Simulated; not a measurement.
**LuBO₃, a database entry at a rescaled volume**

```
Lu O B
1.0
     2.48776    4.30894    0.00000
    -2.48776    4.30894    0.00000
    -2.48776    1.43631    5.47022
Lu O B
2 6 2
Direct
  0.00000 0.00000 0.00000
  0.50000 0.00000 0.50000
  0.97130 0.77870 0.75000
  0.25000 0.22130 0.75000
  0.52870 0.50000 0.75000
  0.02870 0.22130 0.25000
  0.75000 0.77870 0.25000
  0.47130 0.50000 0.25000
  0.25000 0.50000 0.75000
  0.75000 0.50000 0.25000
```

Level: r2SCAN, no spin polarisation; 500 eV; 7×7×7 Γ-centred mesh; methfessel-paxton occupations (width 0.1524 eV); the program, fixed geometry.

Electronic structure: The gap on the k mesh is 5.59 eV; the mesh may miss the band edges, so the true gap of this level can be smaller.
Formation energy: -3.32 eV an atom against the elements' usual phases (free molecules for gases, crystals otherwise, with no correction for O₂ or N₂), so it is bound against them; other compounds may still compete. Relaxing would lower it.
Forces: Nearly at rest: the largest force is 0.041 eV/Å.
Stress: The pressure is -6.1 GPa (compression positive), so with the atoms held at these fractions the cell would first shrink. The principal stresses -6.6, -6.6, -5.1 GPa differ, so its shape would change too.
Charges: Bader charges in e: Lu +2.31, B +2.41, O -1.57. In the mean B gives up most and O takes most.
Band edges: Within 0.7 eV of the edges, the states project mainly on O p (89 %) below the gap and on Lu d (55 %) and Lu s (23 %) above it.

Origin: a database entry at a rescaled volume. Caveats: an odd or shifted mesh can miss the band edges, so this level's true gap may be smaller; wide smearing.

Run time: the run behind this (10 atoms in its input) took 86 s of wall time on one thread (processor not recorded). The program was a development build.
